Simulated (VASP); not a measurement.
# Time step (fs) for one kind of calculation, how far the need varies

VASP 6.6.1, molecular dynamics at constant energy. Wanted: spread of the conserved energy within 0.5 meV/atom; rise of the mean potential energy above the start within 2 meV/atom; mean pressure within 0.5 GPa.

How a row was found: one setting at a time is tightened, the rest of the input stays as it is, and the loosest value from which all tighter runs agree with the tightest within half of the tolerance is taken.

| Material | Functional | Spread of the conserved energy: time step (fs) | Rise of the mean potential energy above the start: time step (fs) | Mean pressure: time step (fs) |
|---|---|---|---|---|
| AlN (F-43m) | LDA | 0.75 | 1.125 | ≤ 2.25 |
| Al₂Pt (Fm-3m) | LDA | 2 | 4 | ≤ 6 |
| CaO (Fm-3m) | LDA | 2 | 2 | ≤ 3 |
| KCl (Fm-3m) | LDA | 4 | 3 | ≤ 6 |
| CaSe (Fm-3m) | PBEsol | 4 | 4 | ≤ 6 |
| SnTe (Fm-3m) | PBEsol | 6 | 8 | ≤ 12 |

A ≤ means that even the loosest run tried was enough; a > means that the value before the tightest run was still off, so the need isn't settled.

Wall time of the runs with 8 to 16 atoms in the input: LDA relaxation (4 runs), 9.7 min to 3.2 h each; PBEsol relaxation (2 runs), 20 min to 1.9 h each. They ran on 4 MPI ranks of various AMD EPYC and Intel Xeon processors. This isn't a like-for-like benchmark. The hosts were shared, so the times are rough.
